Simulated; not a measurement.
Migration of Na in HfS2

These are results of DFT PBE+D3(BJ), scalar-relativistic, plane waves, PAW, not measurements. Settings: 420 eV cutoff, 3×3×3 k-mesh, Gaussian smearing of 0.02 eV, no spin polarisation.

Host crystal, relaxed:

```
Hf S
1.0
     3.60586    0.00000    0.00000
    -1.80293    3.12277    0.00000
     0.00000    0.00000    5.77039
Hf S
1 2
Direct
  0.00000 0.00000 0.00000
  0.66667 0.33333 0.74761
  0.33333 0.66667 0.25239
```

In a supercell of 12 host sites with charge +1, interstitial Na hops to an equivalent place, moving 2.14 Å between the relaxed ends. Climbing-image nudged elastic band at fixed cell with images 0 (start) to 6 (end), the path measured over all atoms, converged to 0.05 eV/Å; the order of the saddle wasn't checked, and the small cell leaves errors of about a tenth of an eV.

Supercell rows in host cell vectors: 1 0 -1; 1 0 1; -2 -2 0. Na was set at (0.312, 0.625, 0.625) of the host cell.

At the relaxed start Na has 1 S at 2.25 Å, 2 S at 2.39 Å, 1 S at 2.54 Å, 2 Hf at 3.16 Å, 1 Hf at 3.20 Å.

Spin-orbit coupling is left out, which matters for the bands and energies of heavy elements.

Q: How high is the barrier, and where does the atom pass?

A: 0.61 eV at image 3, where Na has 2 S at 2.19 Å, 2 S at 3.04 Å, 2 S at 3.09 Å. An image lies below the start, so the start isn't the lowest place along this path.

Cost: 1 run of about 19 core-minutes, on Intel Xeon 6975P-C (Granite Rapids) (shared hosts).